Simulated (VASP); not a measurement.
Crystal: CsI.

```
Cs I
1.0
     0.00000    3.90508    3.90508
     3.90508    0.00000    3.90508
     3.90508    3.90508    0.00000
Cs I
1 1
Direct
  0.00000 0.00000 0.00000
  0.50000 0.50000 0.50000
```

The cell comes from a database or a generator and needn't be the stable form of this composition.

| Item | Value |
| --- | --- |
| Program | VASP 6.6.1 |
| Task | single point |
| Functional | PBEsol |
| Potentials or basis | VASP PAW PBE potentials, release 64 (Cs_sv, I) |
| Cutoff | 900 eV |
| k mesh | 9 × 9 × 9 |
| Occupations | gaussian, width 0.02 eV |
| Spin | no spin polarisation |

On this cell: pressure -0.5 GPa; largest force zero by symmetry; band gap on the k mesh 3.78 eV, direct.

The same run follows on a disturbed copy (grid = ENCUT=900 k=9x9x9 ISMEAR=0 SIGMA=0.02 PREC=Accurate EDIFF=1e-08 LREAL=False ADDGRID=False LASPH=True; atoms moved at random, drawn with an rms of 0.1 Å):

```
Cs I
1.0
     0.00000    3.90508    3.90508
     3.90508    0.00000    3.90508
     3.90508    3.90508    0.00000
Cs I
1 1
Direct
  0.00687 0.00522 0.00371
  0.47393 0.51140 0.50783
```

Q: What does the disturbed cell give?

A: The energy moves by +4.1 meV/atom; pressure -0.5 GPa; largest force 0.103 eV/Å; band gap on the k mesh 3.78 eV, direct.

Forces on the atoms (eV/Å):
```
Cs   0.025 -0.074 -0.068
I   -0.025  0.074  0.068
```

Stress tensor (GPa, compression positive):
```
-0.53  0.01  0.01
 0.01 -0.44 -0.02
 0.01 -0.02 -0.46
```

Caveats: the PAW data sets were made with another functional, which shifts forces and pressure a little; spin-orbit coupling is left out, which moves the levels of the heavy elements; an odd mesh through Γ misses points on the zone boundary, where band edges often lie.

Run times: of two timed runs behind this (PBEsol single point; inputs of 2 atoms), the shorter took 95 s of wall time and the longer 13 min, on one MPI rank of AMD EPYC 9R45 (Zen 5). Launch command: `mpirun -np 1 vasp_std > vasp.out`. The hosts were shared with other jobs, which can slow a run.
